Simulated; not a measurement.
Level of theory: DFT PBE, scalar-relativistic, plane waves, PAW, and for the lanthanide a 4f-in-core norm-conserving potential. Cutoff 690 eV, Γ-centred meshes of about 0.25 Å⁻¹ or finer for metals and 0.3 Å⁻¹ for insulators (2π included), Gaussian smearing. No spin polarisation.

A search over trial structures of SmAg gave this relaxed cell.

```xyz
2
Lattice="3.7016 0.0000 0.0000 0.0000 3.7016 0.0000 0.0000 0.0000 3.7016" Properties=species:S:1:pos:R:3 pbc="T T T"
Sm    0.0000    0.0000    0.0000
Ag    1.8508    1.8508    1.8508
```

Question: Does it survive phonon and random-displacement tests?

Answer: As far as tested, yes. The phonons on a 4×4×4 q mesh of the computed 2-atom cell show no imaginary mode. (Phonon run: 12×12×12 k mesh, Gaussian smearing of 0.10 eV.) After random moves of the atoms it relaxes back. The optical modes at Γ lie at 103 cm⁻¹, and the highest mode on the mesh lies at 110 cm⁻¹. The cell is of the caesium chloride type. Sm is surrounded by 8 Ag at 3.21 Å and 6 Sm at 3.70 Å; Ag has 8 Sm at 3.21 Å and 6 Ag at 3.70 Å. It has the structure into which a cell as deposited in COD relaxes.

Phonons of metals hang on the k mesh and the smearing.

The lanthanide is trivalent by construction, without f bands, f moments or other valences.

Wall-clock times, where recorded: PBE cell relaxation (3 runs, 2 atoms), 22 to 33 s each on one thread; PBE phonon run, 13 min on 3 threads. They ran on Arm Neoverse V2. This isn't a like-for-like benchmark. The hosts were shared, so the times are rough. The program was a development build.
